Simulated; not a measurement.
# ThGa2 under several functionals and dispersion corrections (calculated)

Starting cell:

```
Th Ga
1.0
    -2.11855    2.11855    7.33468
     2.11855   -2.11855    7.33468
     2.11855    2.11855   -7.33468
Th Ga
2 4
Direct
  0.00000 0.00000 0.00000
  0.75000 0.25000 0.50000
  0.41678 0.41678 0.00000
  0.16678 0.66678 0.50000
  0.33322 0.83322 0.50000
  0.58322 0.58322 0.00000
```

Plane waves and PAW, scalar-relativistic (no spin–orbit coupling), 10×10×10 k-mesh. No spin polarisation. In the setting of the table the starting cell (space group I4_1/amd) has 7.923 × 7.923 × 7.923 Å, angles 149.0 / 149.0 / 44.4°. Each functional was followed to zero pressure with shape and atoms relaxed, then fitted over four more volumes from -4 to +6 % of it, the range differing by functional. The measured volume is 21.95 Å³/atom.

(1) Order the functionals by equilibrium volume, smallest first.
A. PBE + D3(BJ)-ATM
B. PBEsol
C. r2SCAN + D3(BJ)-ATM

(2) What are the cells and stiffnesses?

Answers

(1) B (21.56 Å³/atom), A (21.83 Å³/atom), C (21.96 Å³/atom).

(2) 
```csv
functional,V0 (Å³/atom),against the measured volume (%),cell,B0 (GPa),B′ from the pressures,gap on the mesh,cutoff (eV)
r2SCAN + D3(BJ)-ATM,21.96,0.0,"7.886 × 7.886 × 7.886 Å, angles 148.7 / 148.7 / 44.8°",105,4.4,zero (metallic on this mesh),500
PBEsol,21.56,-1.7,"7.873 × 7.873 × 7.873 Å, angles 149.0 / 149.0 / 44.5°",105,4.6,zero (metallic on this mesh),420
PBE + D3(BJ)-ATM,21.83,-0.5,"7.912 × 7.912 × 7.912 Å, angles 149.0 / 149.0 / 44.4°",102,4.5,zero (metallic on this mesh),420
```

The volumes span 1.8 %, from PBEsol to r2SCAN + D3(BJ)-ATM, while B0 hardly moves (102 to 105 GPa). Nearest to the measured volume is r2SCAN + D3(BJ)-ATM (0.0 %); the calculation has no thermal expansion or zero-point motion.

Caveats: pairwise dispersion coefficients are little tested past Rn (r2SCAN + D3(BJ)-ATM, PBE + D3(BJ)-ATM).

Points behind the fit for PBEsol:

```tsv
V (Å³/atom)	E − Emin (meV/atom)	P (GPa)
21.131	2.96	2.23
21.562	0.00	0.01
21.993	2.71	-1.97
22.424	10.49	-3.76
22.856	22.80	-5.34
```

Cost: 18 of the runs behind this (inputs of 6 atoms) needed 13 to 54 s of wall time each (median 20 s), on 8 threads of Arm Neoverse V1. Launch command: `dft run input.yaml --threads 8 --pin off --max-ram 12288MiB --backend cpu --events-out ev --progress --plain --runs-dir out`. The hosts were shared, so the times are rough. The program was a development build.
